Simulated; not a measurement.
# Ca (Im-3m): notebook, part 2 of 2

The steps go on from the part before.

### 5 Phonons, RPBE-LYP, collinear spin, ferromagnetic start

File input.yaml:

```yaml
crystal:
  lattice:
    - [-2.24, 2.24, 2.24]
    - [2.24, -2.24, 2.24]
    - [2.24, 2.24, -2.24]
  atoms:
    - { symbol: Ca, position: [0.0, 0.0, 0.0], spin: 0.5 }
kpoints:
  mp_grid: { grid: [6, 6, 6] }
scf:
  occupations: { method: cold, width: 0.1 }
hamiltonian:
  xc: { exchange: rpbe, correlation: lyp }
  pseudopotentials: { kind: all_electron, lapw: { basis_error: 0.002 } }
magnetization:
  spin_polarized: true
output: {}
phonons:
  method: fd
  supercell: [2, 2, 2]
  qpath:
    path:
      - [0.0, 0.0, 0.0]
      - [0.5, -0.5, 0.5]
      - [0.0, 0.0, 0.5]
      - [0.0, 0.0, 0.0]
      - [0.25, 0.25, 0.25]
      - [0.5, -0.5, 0.5]
    npoints: 8
```

Potentials or basis: all-electron LAPW, scalar-relativistic.

Command:

```sh
$ dft run input.yaml --threads 1 --pin off --max-ram 2560MiB --backend cpu --events-out ev --progress --plain --runs-dir out
```

The log of the run:

```text
Warning: RAYON_NUM_THREADS=1 ignored (pool sized by the plan → 1); use --threads N
LAPW: plane waves up to 4.643 Å⁻¹, error target 2.0e-3 eV per atom; small_component_spin mean_spin; Ca in spheres of 1.882 Å, 10 of its electrons in bands, Dirac shells [] (how accurate: hamiltonian.pseudopotentials.lapw.basis_error, Limitations)
Engine: dft, x86_64-unknown-linux-gnu
Pseudopotentials: kind: all_electron
Pseudopotential: Ca, LAPW, valence charge 10, lapw/all_electron/scalar/gaussian/Ca, Koelling and Harmon's equation, gaussian nucleus
Functional definition: unnamed
  exchange = rpbe_x
  correlation = lyp_c
[... 79 lines left out ...]
--- Phonons: 1 displaced member + reference (amplitude 0.01 Å, Σ member SCF iterations 7) ---
  symmetry images taken by strict's conditions (phonons.symmetry_images: auto; settled by no image being taken that strict refuses)
  ASR residual: 2.714e-4 → 0.000e0 eV/Å²; symmetrization residual: 6.661e-16 eV/Å²
  largest component of a force at the reference: 2.7e-31 eV/Å
  ASR residual per site (eV/Å²): 2.71e-4
  Γ frequencies (cm⁻¹): 0.00 0.00 0.00
  density of states and harmonic sums: on the 20×20×20 q-mesh, interpolated from the force constants of a 2×2×2 supercell (no non-analytic term)
  largest difference from the sums on the solved wave vectors: F 4.21e-2 eV, S 7.44e-5 and C_V 3.23e-5 eV/K
  zero-point energy: 0.018034 eV/cell   skipped modes (ω ≤ 0): 3   left out of the sums: 1.25e-4 of the cell's modes: C_V's classical limit lies that fraction below 3 k_B per atom; for a crystal, a wire or a layer, F and S can be off by more, and a phonons.interpolated_qmesh denser along its periods is the remedy for the sampling
```

phbands.tsv:

```text
# q_distance	omega_0_inv_cm	omega_1_inv_cm	omega_2_inv_cm	omega_0_thz	omega_1_thz	omega_2_thz
# format = dft-phbands/1
# lo_to_splitting: not included (the non-analytic LO-TO correction is not applied to the interpolated dynamical matrix; polar crystals: no LO-TO splitting at GAMMA, and LO and other optical branches, acoustic branches and sound speeds, and with them the density of states and the thermodynamics, can be off between the wave vectors that the force constants were sampled on, most near GAMMA; a larger extent of the force constants narrows that region and is not shown to mend the acoustic slopes)
0.000000	0.000000	0.000000	0.000000	0.000000	0.000000	0.000000
0.175312	21.551147	30.840677	30.840677	0.646087	0.924580	0.924580
0.350624	44.138507	60.082359	60.082359	1.323239	1.801224	1.801224
0.525936	67.928859	86.319167	86.319167	2.036456	2.587784	2.587784
0.701248	91.901447	108.486129	108.486129	2.755136	3.252332	3.252332
0.876560	114.108004	125.925793	125.925793	3.420872	3.775160	3.775160
[... 33 lines left out ...]
5.663297	143.764320	147.069108	147.069108	4.309946	4.409021	4.409021
5.815122	148.211801	148.211801	148.211801	4.443278	4.443278	4.443278
```

phdos.tsv:

```text
# omega_inv_cm	omega_thz	g_bin_mean(omega)[modes/inv_cm]
# format = dft-phdos/2
# interpolated_qmesh = 20 20 20
# force_constants_supercell = 2 2 2
# lo_to_splitting: not included (the non-analytic LO-TO correction is not applied to the interpolated dynamical matrix; polar crystals: no LO-TO splitting at GAMMA, and LO and other optical branches, acoustic branches and sound speeds, and with them the density of states and the thermodynamics, can be off between the wave vectors that the force constants were sampled on, most near GAMMA; a larger extent of the force constants narrows that region and is not shown to mend the acoustic slopes)
# g_bin_mean(omega): the modes in a bin one row spacing wide, centred on omega, divided by that spacing. A flat band (one whose frequency is the same at every q-point) is counted whole in the row whose bin holds it (on the edge of two bins, in the lower row). The modes of the run's own cell are the sum of g_bin_mean times the row spacing in inv_cm (a plain sum, not the trapezoid rule); for a one-atom cell on a GAMMA-only q-mesh every row is zero, so that sum is 0, not 3
0.000000	0.000000	6.602870e-8
0.296424	0.008887	1.716746e-6
0.592847	0.017773	6.470813e-6
0.889271	0.026660	1.439426e-5
1.185694	0.035546	2.548708e-5
1.482118	0.044433	3.974928e-5
[... 493 lines left out ...]
147.915377	4.434391	1.879424e-3
148.211801	4.443278	1.110203e-4
```

It took 20 s on 1 thread of Intel Xeon 6975P-C (Granite Rapids), shared host; peak memory 0.57 GiB.

Caveat: the program listed the state as in doubt; the cell was measured hot, at 740 K.

### 6 Summary

```tsv
task	level	potentials or basis	spin	fixed moment (μB)	cell	k mesh	cutoff (eV)	smearing	optics k mesh	broadening	scf mixing algorithm	scf mixing beta	scf mixing ndim	basis error allowed	other keys	gap on the mesh (eV)
density of states	r2SCAN	all-electron LAPW, scalar-relativistic	collinear, program default start, total moment locked	0.0	cell strained at random at fixed volume	8 × 8 × 8	85	fermi-dirac 0.15 eV	-	-	-	-	-	0.001 eV/atom	-	-
elastic constants	Slater exchange only	all-electron PAW datasets made for the crystal	collinear, ferromagnetic start	-	as given	6 × 6 × 6	200	methfessel-paxton 0.05 eV	-	-	-	-	-	-	-	none
optical spectrum	LDA	all-electron LAPW, relativistic spinors	SOC, no magnetisation	-	cell stretched	6 × 6 × 6	86	fermi-dirac 0.15 eV	9 × 9 × 9	0.1 eV	msr1	0.2	16	0.0005 eV/atom	scf.mixing.algorithm = msr1; scf.mixing.beta = 0.2; …	none
phonons	RPBE-LYP	all-electron LAPW, scalar-relativistic	collinear, ferromagnetic start	-	as given	6 × 6 × 6	82	cold 0.1 eV	-	-	-	-	-	0.002 eV/atom	-	-
```

Caveats: the cell was measured hot, at 740 K; the program listed the state as in doubt (some runs); the k mesh is thin for a metal, which can move the energy by tens of meV per atom (some runs); the total moment is fixed, so each spin has its own Fermi level (some runs); the datasets are made anew for each crystal, so energies of different cells compare to about 1 meV per atom (some runs); the elastic tensor has a negative eigenvalue, so either the cell is unstable as it stands or the mesh is too thin (some runs); local fields are left out (some runs).

Compare energies only between runs with the same functional and basis.
